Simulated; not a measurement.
A relaxed cell of InGaTe2 is given with its symmetry left out. The cell was found from a structure generator's guess, not taken from experiment.

These are results of DFT PBE, scalar-relativistic, plane waves, PAW, not measurements. Cutoff 420 eV, Γ-centred mesh, Gaussian smearing, no spin polarisation.

```yaml
crystal:
  lattice:
    - [-3.14080, 3.14080, 2.98961]
    - [3.14080, -3.14080, 2.98961]
    - [3.14080, 3.14080, -2.98961]
  atoms:
    - { symbol: In, position: [0.00000, 0.00000, 0.00000] }
    - { symbol: Ga, position: [0.50000, 0.50000, 0.00000] }
    - { symbol: Te, position: [0.50000, 0.00000, 0.50000] }
    - { symbol: Te, position: [0.00000, 0.50000, 0.50000] }
```

Formation energies are uncorrected and refer to the elements' standard structures at the same level.

(1) What space group does it have?

(2) How far does it lie from the elements in energy?

(3) Is it a metal?

Answers

(1) I4/mmm (No. 139). Conventional cell: a = 6.282 Å, c = 5.979 Å. In is surrounded by 2 Ga at 2.99 Å and 4 Te at 3.14 Å; Ga has 2 In at 2.99 Å and 4 Te at 3.14 Å; around Te lie 2 Te at 2.99 Å, 2 Ga at 3.14 Å and 2 In at 3.14 Å.

(2) −0.10 eV/atom.

(3) Yes, bands cross the Fermi level on the 10×10×10 mesh.

The last run used a 10×10×10 mesh for its 4-atom cell and Gaussian smearing of 0.10 eV. Spin–orbit coupling, which can matter for Te, is left out. The reference form of Te is held partly by dispersion forces, which this level lacks. A structure relaxed within its symmetry needn't be a true minimum. Another cell of InGaTe2 relaxed alike, in I4/mcm (a Materials Project cell), lies 197 meV/atom lower, so this cell isn't the stable form at this level.

Wall time of the runs, where recorded: PBE single point (4 atoms), 2.9 s; PBE cell relaxation (3 runs, 4 to 8 atoms), 30 to 85 s each. They ran on one thread of Intel Xeon 6975P-C (Granite Rapids). Launch command: `dft run input.yaml --threads 1 --pin off --max-ram 2560MiB --backend cpu --events-out ev --progress --plain --runs-dir out`. Each time covers all that its run computed. The hosts were shared, so the times are rough. The program was a development build.
